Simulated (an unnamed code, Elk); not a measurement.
## Band structure of K2S

```
K S
1.0
     0.00000    3.69550    3.69550
     3.69550    0.00000    3.69550
     3.69550    3.69550    0.00000
K S
2 1
Direct
  0.25000 0.25000 0.25000
  0.75000 0.75000 0.75000
  0.00000 0.00000 0.00000
```

Atom numbers follow the list: K1, K2, S3.

The cell is COD entry 1011375, as deposited and not checked against the literature; nothing was relaxed.

These are results of DFT, TB-mBJ exchange potential with LDA correlation, all-electron APW+lo, Dirac cores, scalar-relativistic bands in Elk 11.2.3 with local patches, not measurements.

Sampling and basis: a Γ-centred 7×7×7 k mesh, Fermi–Dirac smearing of 0.0272 eV, R·Kmax = 8 on the mean sphere radius, lmax = 10, no spin polarisation; local orbitals for empty d or f shells were added to the species files; the unnamed code's LAPW agrees with Elk's plain run of this crystal within 0.15 eV in the gap (where the two part, Elk's levels and gaps are left out).

Points in fractions of the reciprocal vectors of this cell: Γ (0, 0, 0), X (0.5, 0, 0.5), U (0.625, 0.25, 0.625), K (0.375, 0.375, 0.75), L (0.5, 0.5, 0.5), W (0.5, 0.25, 0.75). The path joins them by straight lines in the order Γ–X–U–K–Γ–L–W–X; legs that retrace an earlier one aren't tabulated. Energies are in eV from the top of the valence band.

(1) List the levels at Γ between -5 and 5 eV.

(2) List the levels at X between -5 and 5 eV.

(3) List the levels at K between -5 and 5 eV.

(4) What is the band gap?

(5) What is the character of the state at the top of the valence band on the path?

(6) What is the character of the state at the bottom of the conduction band on the path?

Answers

(1) -0.15 (×3), 4.96.

(2) -0.46, 0.00 (×2).

(3) -0.34, -0.11, -0.02.

(4) 4.96 eV, indirect from X (0.5, 0, 0.5) to Γ.

(5) S p 55 % inside the spheres, with 43 % between them (or in higher l).

(6) K s 10 %, S s 8 % inside the spheres, with 82 % between them (or in higher l).

Wall times with 3 atoms in the input: unnamed code, 19 s on one thread of Arm Neoverse V2. The times give a sense of scale. The hosts were shared, so the times are rough. The unnamed code was a development build.
